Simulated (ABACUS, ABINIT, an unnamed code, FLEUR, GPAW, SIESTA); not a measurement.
One calculation of BiTeBr, 6 ways

```
Bi Te Br
1.0
     4.30963    0.00000    0.00000
    -2.15481    3.73224    0.00000
     0.00000    0.00000    6.80777
Bi Te Br
1 1 1
Direct
  0.99564 0.99766 0.00687
  0.33599 0.66827 0.26218
  0.66675 0.33801 0.72254
```

The cell is a database's computed one, not the measured one.

Atoms were shifted at random by some hundredths of an Å from the given cell, which wasn't relaxed again for these runs.

Alike in all runs: task single point; functional PBEsol; k mesh 7 × 7 × 4; occupations fermi-dirac, width 0.05 eV; no spin polarisation; no spin-orbit coupling. Pressure is positive in compression and, in plane waves, holds the error of the finite cutoff.

```csv
program and potentials,plane-wave cutoff (eV),notes,pressure (GPa),largest force (eV/Å),energy over the undisturbed cell (meV/atom)
"GPAW, PAW data sets generated for this functional",600,9.33 valence electrons an atom on average,-1.69,0.314,5.98
"ABACUS, PseudoDojo NC SR 0.4.1 PBEsol standard, plane waves",1129,12.67 valence electrons an atom on average,-1.54,0.315,5.91
"ABINIT, PseudoDojo NC SR PBEsol v0.4.1 standard",1088,12.67 valence electrons an atom on average,-1.54,0.313,-
"SIESTA, files PseudoDojo sr-pbesol-0.4.1-standard, DZP (energy shift 0.003 Ry; two zetas on semicore shells)",-,atomic basis; 12.67 valence electrons an atom on average,-0.87,0.507,3.17
"FLEUR, all-electron, FLAPW",-,-,-,0.310,5.88
"unnamed code, all-electron LAPW, scalar-relativistic",-,-,-1.59,0.312,-
```

Force on atom 3 (Br), eV/Å:

```json
{"program and potentials": "GPAW, PAW data sets generated for this functional", "x": "0.019", "y": "-0.013", "z": "0.313"}
{"program and potentials": "ABACUS, PseudoDojo NC SR 0.4.1 PBEsol standard, plane waves", "x": "0.018", "y": "-0.013", "z": "0.314"}
{"program and potentials": "ABINIT, PseudoDojo NC SR PBEsol v0.4.1 standard", "x": "0.019", "y": "-0.013", "z": "0.312"}
{"program and potentials": "SIESTA, files PseudoDojo sr-pbesol-0.4.1-standard, DZP (energy shift 0.003 Ry; two zetas on semicore shells)", "x": "0.017", "y": "-0.020", "z": "0.228"}
{"program and potentials": "FLEUR, all-electron, FLAPW", "x": "0.019", "y": "-0.013", "z": "0.310"}
{"program and potentials": "unnamed code, all-electron LAPW, scalar-relativistic", "x": "0.019", "y": "-0.013", "z": "0.311"}
```

The pressure spans -1.69 (GPAW, PAW data sets generated for this functional) to -0.87 GPa (SIESTA, files PseudoDojo sr-pbesol-0.4.1-standard, DZP (energy shift 0.003 Ry; two zetas on semicore shells)), with all-electron results at -1.59. Rows in atomic bases carry the error of their basis and grid, which can be large.

Differences between rows come from potentials, basis sets and numerical settings, since the functional is the same but for its coding. Runs on potential files found faulty are left out.

Wall times with 3 atoms in the input: PBEsol single point in the unnamed code, 1.8 min on 2 threads. The hosts were shared, so the times are rough. The unnamed code was a development build.
